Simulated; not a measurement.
# Al, Al63 defect cell, Al63Cu defect cell and more: relaxing cell and atoms, single point and relaxing the atoms, part 3 of 3

The task, for Al, Al63 defect cell, Al63Cu defect cell and more: 6 runs in a chain (relaxing cell and atoms, single point and relaxing the atoms).

DFT PBE, scalar-relativistic, plane waves, PAW.

## (6) Relaxing the atoms: Al63Cu defect cell

It takes the final geometry of step 3: atom 1 becomes Cu.

Input file input.yaml:

```yaml
crystal:
  lattice:
    - [0.0, 8.0789341882, 8.0789341882]
    - [8.0789341882, 0.0, 8.0789341882]
    - [8.0789341882, 8.0789341882, 0.0]
  atoms:
    - { symbol: Cu, position: [0.0, 0.0, 0.0] }
    - { symbol: Al, position: [0.0, 0.0, 0.25] }
    - { symbol: Al, position: [0.0, 0.0, 0.5] }
    - { symbol: Al, position: [0.0, 0.0, 0.75] }
    - { symbol: Al, position: [0.0, 0.25, 0.0] }
    - { symbol: Al, position: [0.0, 0.25, 0.25] }
    - { symbol: Al, position: [0.0, 0.25, 0.5] }
    - { symbol: Al, position: [0.0, 0.25, 0.75] }
    - { symbol: Al, position: [0.0, 0.5, 0.0] }
    - { symbol: Al, position: [0.0, 0.5, 0.25] }
    - { symbol: Al, position: [0.0, 0.5, 0.5] }
    - { symbol: Al, position: [0.0, 0.5, 0.75] }
    - { symbol: Al, position: [0.0, 0.75, 0.0] }
    - { symbol: Al, position: [0.0, 0.75, 0.25] }
    - { symbol: Al, position: [0.0, 0.75, 0.5] }
    - { symbol: Al, position: [0.0, 0.75, 0.75] }
    - { symbol: Al, position: [0.25, 0.0, 0.0] }
    - { symbol: Al, position: [0.25, 0.0, 0.25] }
    - { symbol: Al, position: [0.25, 0.0, 0.5] }
    - { symbol: Al, position: [0.25, 0.0, 0.75] }
    - { symbol: Al, position: [0.25, 0.25, 0.0] }
    - { symbol: Al, position: [0.25, 0.25, 0.25] }
    - { symbol: Al, position: [0.25, 0.25, 0.5] }
    - { symbol: Al, position: [0.25, 0.25, 0.75] }
    - { symbol: Al, position: [0.25, 0.5, 0.0] }
    - { symbol: Al, position: [0.25, 0.5, 0.25] }
    - { symbol: Al, position: [0.25, 0.5, 0.5] }
    - { symbol: Al, position: [0.25, 0.5, 0.75] }
    - { symbol: Al, position: [0.25, 0.75, 0.0] }
    - { symbol: Al, position: [0.25, 0.75, 0.25] }
    - { symbol: Al, position: [0.25, 0.75, 0.5] }
    - { symbol: Al, position: [0.25, 0.75, 0.75] }
    - { symbol: Al, position: [0.5, 0.0, 0.0] }
    - { symbol: Al, position: [0.5, 0.0, 0.25] }
    - { symbol: Al, position: [0.5, 0.0, 0.5] }
    - { symbol: Al, position: [0.5, 0.0, 0.75] }
    - { symbol: Al, position: [0.5, 0.25, 0.0] }
    - { symbol: Al, position: [0.5, 0.25, 0.25] }
    - { symbol: Al, position: [0.5, 0.25, 0.5] }
    - { symbol: Al, position: [0.5, 0.25, 0.75] }
    - { symbol: Al, position: [0.5, 0.5, 0.0] }
    - { symbol: Al, position: [0.5, 0.5, 0.25] }
    - { symbol: Al, position: [0.5, 0.5, 0.5] }
    - { symbol: Al, position: [0.5, 0.5, 0.75] }
    - { symbol: Al, position: [0.5, 0.75, 0.0] }
    - { symbol: Al, position: [0.5, 0.75, 0.25] }
    - { symbol: Al, position: [0.5, 0.75, 0.5] }
    - { symbol: Al, position: [0.5, 0.75, 0.75] }
    - { symbol: Al, position: [0.75, 0.0, 0.0] }
    - { symbol: Al, position: [0.75, 0.0, 0.25] }
    - { symbol: Al, position: [0.75, 0.0, 0.5] }
    - { symbol: Al, position: [0.75, 0.0, 0.75] }
    - { symbol: Al, position: [0.75, 0.25, 0.0] }
    - { symbol: Al, position: [0.75, 0.25, 0.25] }
    - { symbol: Al, position: [0.75, 0.25, 0.5] }
    - { symbol: Al, position: [0.75, 0.25, 0.75] }
    - { symbol: Al, position: [0.75, 0.5, 0.0] }
    - { symbol: Al, position: [0.75, 0.5, 0.25] }
    - { symbol: Al, position: [0.75, 0.5, 0.5] }
    - { symbol: Al, position: [0.75, 0.5, 0.75] }
    - { symbol: Al, position: [0.75, 0.75, 0.0] }
    - { symbol: Al, position: [0.75, 0.75, 0.25] }
    - { symbol: Al, position: [0.75, 0.75, 0.5] }
    - { symbol: Al, position: [0.75, 0.75, 0.75] }
scf:
  occupations: { method: methfessel_paxton, width: 0.1 }
output:
  forces: true
  stress: false
  eigenvalues: true
hamiltonian:
  xc: pbe
kpoints:
  mp_grid: { grid: [6, 6, 6] }
relax:
  f_tol: 0.02
  adjacent_minimum: "off"
```

Command:

```
$ dft run input.yaml --threads 8 --pin off --max-ram 20480MiB --backend cpu --events-out ev --progress --plain --runs-dir out
```

What it wrote, shortened:

```text
Warning: RAYON_NUM_THREADS=8 ignored (pool sized by the plan → 8); use --threads N
[...]
Pseudopotentials: kind: paw
Pseudopotential: Cu, paw, valence charge 19, recommended cutoff 420 eV (normal), Cu.paw
Pseudopotential: Al, paw, valence charge 3, recommended cutoff 420 eV (normal), Al.paw
Functional definition: PBE
[...]
Crystal: 64 atoms, lattice volume = 1054.611 Å³
[...]
    - { symbol: Al, position: [0.7503258909392612, 0.5, 0.5] }
    - { symbol: Al, position: [0.7503840632763551, 0.49922055107890795, 0.7503840632763551] }
    - { symbol: Al, position: [0.7503840632763551, 0.7503840632763551, 1.132236838197187e-5] }
    - { symbol: Al, position: [0.749861304363848, 0.749861304363848, 0.250138695636152] }
    - { symbol: Al, position: [0.7503840632763551, 0.7503840632763551, 0.49922055107890795] }
    - { symbol: Al, position: [0.7499999999999999, 0.7499999999999999, 0.7499999999999999] }
```

Run time: 68 s. Hardware: 8 threads of Intel Xeon 6975P-C (Granite Rapids), shared host; peak memory 9.3 GiB.

Relaxation path:

| step | E - E(step 1) (eV/cell) | largest force component (eV/Å) |
| --- | --- | --- |
| 1 | 0.0000 | 0.1538 |
| 2 | -0.0508 | 0.0271 |
| 3 | -0.0527 | 0.0016 |

Step 1 is the start.

## (7) Relaxing the atoms: Al62Cu defect cell

It takes the final geometry of step 3: atom 2 becomes Cu; 1 atom is removed.

input.yaml: that of step 6 with these lines changed.

```diff
@@ -6,4 +6,3 @@
   atoms:
-    - { symbol: Cu, position: [0.0, 0.0, 0.0] }
-    - { symbol: Al, position: [0.0, 0.0, 0.25] }
+    - { symbol: Cu, position: [0.0, 0.0, 0.25] }
     - { symbol: Al, position: [0.0, 0.0, 0.5] }
```

Command:

```
$ dft run input.yaml --threads 8 --pin off --max-ram 20480MiB --backend cpu --events-out ev --progress --plain --runs-dir out
```

What it wrote, shortened:

```text
Warning: RAYON_NUM_THREADS=8 ignored (pool sized by the plan → 8); use --threads N
[...]
Pseudopotentials: kind: paw
Pseudopotential: Cu, paw, valence charge 19, recommended cutoff 420 eV (normal), Cu.paw
Pseudopotential: Al, paw, valence charge 3, recommended cutoff 420 eV (normal), Al.paw
Functional definition: PBE
[...]
Crystal: 63 atoms, lattice volume = 1054.611 Å³
[...]
    - { symbol: Al, position: [0.7507422372941888, 0.5006728183571991, 0.4989223584615382] }
    - { symbol: Al, position: [0.750498692686738, 0.5003669811377677, 0.7491341265824265] }
    - { symbol: Al, position: [0.7502221666860381, 0.7502221666860381, 7.46636686247415e-5] }
    - { symbol: Al, position: [0.7521684874189797, 0.7521684874189797, 0.24860946035724807] }
    - { symbol: Al, position: [0.7511421145366338, 0.7511421145366338, 0.4980082868245962] }
    - { symbol: Al, position: [0.7505809959136945, 0.7505809959136945, 0.7489658433798506] }
```

Wall time 4.1 min (8 threads of Intel Xeon 6975P-C (Granite Rapids), shared host); peak memory 10 GiB.

The steps of the relaxation:

| step | energy from step 1 (eV/cell) | largest force component (eV/Å) |
| --- | --- | --- |
| 1 | 0.0000 | 0.3523 |
| 2 | -0.1796 | 0.0777 |
| 3 | -0.1875 | 0.0210 |
| 4 | -0.1884 | 0.0050 |

Step 1 is the start.

## (8) The runs side by side

This closing draws on all 3 parts.

```
step              system  set    k mesh  energy above the lowest (eV)  gap on the mesh (eV)     time
   2                  Al    A  24×24×24                           n/a                  0.00   0.87 s
   3                  Al    B     6×6×6                           n/a                  0.00     17 s
   4    Al63 defect cell    C     6×6×6                         0.000                  0.00     56 s
   5    Al63 defect cell    C     6×6×6                         0.561                  0.00  3.3 min
   6  Al63Cu defect cell    D     6×6×6                           n/a                  0.00     68 s
   7  Al62Cu defect cell    E     6×6×6                           n/a                  0.00  4.1 min
```

Energies compare only among runs of one formula, size, charge, level and basis; each such set counts from its lowest member. The letters name the sets, whose settings differ as the inputs show.

```
                           quantity                                                                      value
relaxed cell, step 2 (conventional)  a = 4.039 Å, b = 4.039 Å, c = 4.039 Å, α = 90.00°, β = 90.00°, γ = 90.00°
```

In words: Measured lattice constant a of Al: 4.0495 Å (quoted in “The interpretation of polycrystalline coherent inelastic neutron scattering from aluminium”, 2013, pmc:3831299). This calculation gives 4.039 Å (-0.2 %). That is the cell relaxed with PBE, without thermal expansion or zero-point motion.
